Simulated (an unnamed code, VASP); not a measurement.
# One calculation of HgSe, two programs

The input INCAR:

```
SYSTEM = HgSe
PREC = Accurate
ENCUT = 520
EDIFF = 1E-6
ISMEAR = 0
SIGMA = 0.15
LREAL = .FALSE.
LASPH = .TRUE.
NELM = 100
ALGO = Fast
ISIF = 2
LWAVE = .FALSE.
LCHARG = .FALSE.
GGA = PE
IVDW = 12
NBANDS = 16
```

Contents of KPOINTS:

```
regular mesh
0
G
  14 14 14
  0 0 0
```

POSCAR

```
HgSe
1.0
    0.0000000000      2.8174736400      2.9917503600
    2.8174736400      0.0000000000      2.9917503600
    2.8174736400      2.8174736400      0.0000000000
Hg Se
1 1
Direct
    0.0000000000      0.0000000000      0.0000000000
    0.5000000000      0.5000000000      0.5000000000
```

Input for the unnamed code:

```yaml
crystal:
  lattice:
    - [0.0, 2.81747364, 2.99175036]
    - [2.81747364, 0.0, 2.99175036]
    - [2.81747364, 2.81747364, 0.0]
  atoms:
    - { symbol: Hg, position: [0.0, 0.0, 0.0] }
    - { symbol: Se, position: [0.5, 0.5, 0.5] }
basis:
  ecutwfc: 420
kpoints:
  mp_grid: { grid: [14, 14, 14] }
hamiltonian:
  xc: pbe
  dispersion: d3bj
scf:
  occupations: { method: gaussian, width: 0.15 }
output:
  forces: true
  stress: true
  eigenvalues: true
```

Change from the starting cell: strain -0.030 along x and y, +0.030 along z, atoms carried along.

Alike in both runs: task single point; functional PBE; dispersion D3(BJ); k mesh 14 × 14 × 14; occupations gaussian, width 0.15 eV; no spin polarisation.

```csv
,VASP,unnamed code
version,VASP 6.6.1,unnamed code
potentials or method,"VASP PAW PBE potentials, release 64 (Hg, Se)","scalar-relativistic, plane waves, PAW"
plane-wave cutoff (eV),520,420
valence electrons in the cell,18,36
```

```csv
,VASP,unnamed code,unnamed code less VASP
gap on the k mesh at the Fermi level (eV),none,none,-
pressure (GPa),-0.6,-0.9,-0.32
largest component of the traceless stress (GPa),1.44,1.33,-0.113
```

A gap of «none» marks a metal or a gap that the smearing closes. With one functional, cell and mesh, what is left measures potentials, basis and numerics. The two sets of potentials don't hold the same shells in valence.

Caveats: pairwise dispersion overbinds metals, which lowers pressure and volume. The runs have no spin-orbit coupling, so splittings on Hg are missing.

Run times:

|  | unnamed code | VASP |
| --- | --- | --- |
| wall time | 5.5 s | not given |
| run on | 1 thread | 1 core |
| processor | not recorded | Intel Xeon 6975P-C (Granite Rapids) |
| launch command | `dft run input.yaml --threads 1 --pin off --max-ram 1228MiB --backend cpu --events-out ev --progress --plain --runs-dir out` | `mpirun -np 1 vasp_std > vasp.out` |

Each time is that of a single run on a host shared with other jobs, which can slow it. A run may also have computed things that aren't shown. The unnamed code was a development build.
